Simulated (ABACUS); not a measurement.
Runs of ABACUS 3.10.1 on NbC (Niobocarbide). It takes space group Fm-3m (No. 225, cubic). Conventional cell: a = 4.469 Å, b = 4.469 Å, c = 4.469 Å, α = 90.00°, β = 90.00°, γ = 90.00°. Around Nb (site symmetry m-3m) lie 6 C at 2.23 Å. C (site symmetry m-3m) is surrounded by 6 Nb at 2.23 Å. 

```csv
task,potentials or basis,cell,gap on the mesh (eV),pressure (GPa),V0 of scaled cells (Å³/atom),B0 (GPa)
single point,"PseudoDojo NC SR 0.4.1 PBE standard, DZP LCAO (the cutoffs set its grid)",as given,none,(a),-,-
single point,"PseudoDojo NC SR 0.4.1 PBE standard, DZP LCAO (the cutoffs set its grid)","atoms moved at random, drawn with an rms of 0.05 Å",none,4.9,-,-
single point,"PseudoDojo NC SR 0.4.1 PBE standard, TZDP LCAO (the cutoffs set its grid)",as given,none,3.6,-,-
equation of state,"PseudoDojo NC SR 0.4.1 PBE standard, TZDP LCAO (the cutoffs set its grid)",as given,-,-,11.29,301
equation of state,"PseudoDojo NC SR 0.4.1 PBE standard, DZP LCAO (the cutoffs set its grid)",as given,-,-,11.31,301
```

Alike in all rows: level PBE; no spin polarisation; k mesh 10 × 10 × 10; cutoff (eV) 1361; smearing fermi-dirac 0.05 eV.

Problem. Fill in the values left out.

Solution. (a) 4.2.

Caveats: the atomic orbitals were generated for these runs and aren't a published set; the basis of atomic orbitals isn't converged, which shifts pressures, moduli and gaps.

A k mesh can miss the band edges, and the runs leave out spin-orbit coupling on Nb.

A gap of «none» marks a metal or a gap under the smearing width.

Wall time of the runs with 2 atoms in the input: PBE single point (3 runs), 5.5 to 14 s each; PBE equation of state (2 runs), 38 to 67 s each. They ran on 4 MPI ranks of AMD EPYC 7B13 (Zen 3). Launch command: `OMP_NUM_THREADS=1 mpirun -np 4 abacus > log`. The times give a sense of scale, and aren't a controlled comparison. The hosts were shared with other jobs, which can slow a run.
